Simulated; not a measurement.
**PbSe: the effect of functional**

The system is PbSe, a slab with vacuum.

```
Pb Se
1.0
     4.38526    0.00000    0.00000
    -0.01024    4.38525    0.00000
    -2.18751   -2.19262   11.92025
Pb Se
2 2
Direct
  0.80684 0.80730 0.61844
  0.18545 0.19981 0.38238
  0.28733 0.32315 0.62319
  0.68427 0.69990 0.37796
```

The cell isn't the ideal one: volume scaled by 0.98.

Alike in all runs:

| Quantity | Value |
| --- | --- |
| Program | unnamed code |
| Task | single point |
| Potentials or basis | all-electron LAPW, scalar-relativistic |
| Cutoff | 205 eV (chosen from the basis error) |
| Basis error allowed | 0.002 eV/atom |
| k mesh | 6 × 6 × 3 |
| Occupations | fermi-dirac, width 0.05 eV |
| Spin | no spin polarisation |

```tsv
functional	gap on the mesh (eV)	largest force (eV/Å)
LDA	1.47	0.49
PBEsol	1.51	0.37
r2SCAN	?	?
```

Question: What does the run with functional r2SCAN give?

Answer: gap on the mesh 1.87 eV; largest force 0.32 eV/Å.

Caveats: spin-orbit coupling is left out, which as a rule narrows the gap of such compounds by several tenths of an eV.

A k mesh can miss the band edges.

Wall-clock times with 4 atoms in the input: LDA single point, 2.9 min; PBEsol single point, 3.1 min; r2SCAN single point, 3.3 min. They ran on 2 threads of Arm Neoverse V1. Each time covers all that its run computed. The hosts were shared with other jobs. The program was a development build.
